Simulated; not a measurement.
Crystal: Bi2Pd (Urvantsevite).

```xyz
3
Lattice="-1.6810 1.6810 6.4915 1.6810 -1.6810 6.4915 1.6810 1.6810 -6.4915" Properties=species:S:1:pos:R:3 pbc="T T T"
Bi    0.0000    0.0000    8.2702
Bi    0.0000    0.0000    4.7128
Pd    0.0000    0.0000    0.0000
```

Base run:

```yaml
Program: an electronic-structure code
Functional: BLYP
Potentials_or_basis: built-in PAW
Cutoff: "420 eV (not typed: the program's choice for these potentials)"
k_mesh: 11 × 11 × 11
Occupations: fermi-dirac, width 0.05 eV
Spin: no spin polarisation
```

Its results: band gap on the k mesh none (metal or under the smearing width); pressure 8.7 GPa; largest force 0.275 eV/Å.

**Question.** The run is repeated on the same cell with these changes: functional from BLYP to PBEsol. What comes out?

**Answer.** Band gap on the k mesh none (metal or under the smearing width); pressure -1.3 GPa; largest force 0.115 eV/Å.

PBEsol binds more tightly than BLYP, so the same cell stands under less pressure.

Caveats: spin-orbit coupling is left out, which moves the levels of the heavy elements; the PAW data sets come from PBE, with cores solved anew for the run's functional, which leaves a small shift of forces and pressure.

Wall times with 3 atoms in the input: BLYP band structure, 9.7 s; PBEsol band structure, 10 s. They ran on 2 threads of Arm Neoverse V2. Launch command: `dft run input.yaml --threads 2 --pin off --max-ram 5632MiB --backend cpu --events-out ev --progress --plain --runs-dir out`. This isn't a like-for-like benchmark. The hosts were shared with other jobs. The program was a development build.
